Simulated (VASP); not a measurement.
# NiO: relaxed cell and band gap

NiO, Fm-3m (no. 225), 2 atoms in the cell. CX exchange with PBE correlation; PAW potentials Ni, O (PBE set).

## Input

INCAR.step1:
```
SYSTEM = NiO
  PREC = Accurate
  ENCUT = 600
  EDIFF = 1E-7
  ISMEAR = 0
  SIGMA = 0.02
  LREAL = .FALSE.
  LASPH = .TRUE.
  GGA_COMPAT = .FALSE.
  ALGO = Normal
  NELM = 150
  ISIF = 3
  LWAVE = .FALSE.
  LCHARG = .FALSE.
  ISPIN = 2
  MAGMOM = 1 0
  LORBIT = 11
  LMAXMIX = 4
  GGA = CX
  IBRION = 2
  EDIFFG = -0.005
  NSW = 60
  KPAR = 2
```

INCAR.step2, as INCAR.step1 but for:
```
- NSW = 60
+ NSW = 40
```

INCAR.step3, as INCAR.step2 but for:
```
- ISIF = 3
- IBRION = 2
- EDIFFG = -0.005
- NSW = 40
+ ISIF = 2
+ NBANDS = 19
```

KPOINTS:
```
k-points
0
Gamma
  8 8 8
```

KPOINTS_OPT:
```
path GXWKGLUWLK,UX
8
line-mode
reciprocal
 0.0000000000  0.0000000000  0.0000000000  G
 0.5000000000  0.0000000000  0.5000000000  X

 0.5000000000  0.0000000000  0.5000000000  X
 0.5000000000  0.2500000000  0.7500000000  W

 0.5000000000  0.2500000000  0.7500000000  W
 0.3750000000  0.3750000000  0.7500000000  K

 0.3750000000  0.3750000000  0.7500000000  K
 0.0000000000  0.0000000000  0.0000000000  G

 0.0000000000  0.0000000000  0.0000000000  G
 0.5000000000  0.5000000000  0.5000000000  L

 0.5000000000  0.5000000000  0.5000000000  L
 0.6250000000  0.2500000000  0.6250000000  U

 0.6250000000  0.2500000000  0.6250000000  U
 0.5000000000  0.2500000000  0.7500000000  W

 0.5000000000  0.2500000000  0.7500000000  W
 0.5000000000  0.5000000000  0.5000000000  L

 0.5000000000  0.5000000000  0.5000000000  L
 0.3750000000  0.3750000000  0.7500000000  K

 0.6250000000  0.2500000000  0.6250000000  U
 0.5000000000  0.0000000000  0.5000000000  X
```

POSCAR.step1:
```
NiO
1.0
    0.0000000000      2.0859016414      2.0859016414
    2.0859016414      0.0000000000      2.0859016414
    2.0859016414      2.0859016414      0.0000000000
Ni O
1 1
Direct
    0.0000000000      0.0000000000      0.0000000000
    0.5000000000      0.5000000000      0.5000000000
```

Commands (each step's output is kept before the next begins):
```
cat potpaw_PBE.64/Ni/POTCAR potpaw_PBE.64/O/POTCAR > POTCAR
cp INCAR.step1 INCAR
cp POSCAR.step1 POSCAR
mpirun -np 2 vasp_std > vasp.out
cp CONTCAR POSCAR
rm WAVECAR CHG
cp INCAR.step2 INCAR
mpirun -np 2 vasp_std > vasp.out
cp CONTCAR POSCAR
rm WAVECAR CHG
cp INCAR.step3 INCAR
mpirun -np 2 vasp_std > vasp.out
```

## Result

- Volume (Å³/atom): 8.51
- Change from the starting volume (fraction): -0.063
- Gap, path and mesh (eV): 0.00
- Moment (μB/cell): 0.73

Cell before and after relaxation:

|  | a (Å) | b (Å) | c (Å) | α (°) | β (°) | γ (°) |
|---|---|---|---|---|---|---|
| start | 2.950 | 2.950 | 2.950 | 60.00 | 60.00 | 60.00 |
| relaxed | 2.887 | 2.887 | 2.887 | 60.00 | 60.00 | 60.00 |

Limits: Only one ferromagnetic start was run, so another order may lie lower, and runs that end with different moments don't compare functionals or settings alone; semilocal functionals, and a ferromagnetic order set by the start, often leave transition-metal compounds without the gap that they have.

VASP 6.6.1 took 82 s on 2 cores (Intel Xeon Platinum 8259CL @ 2.50GHz (Skylake/Cascade Lake)), a shared host.
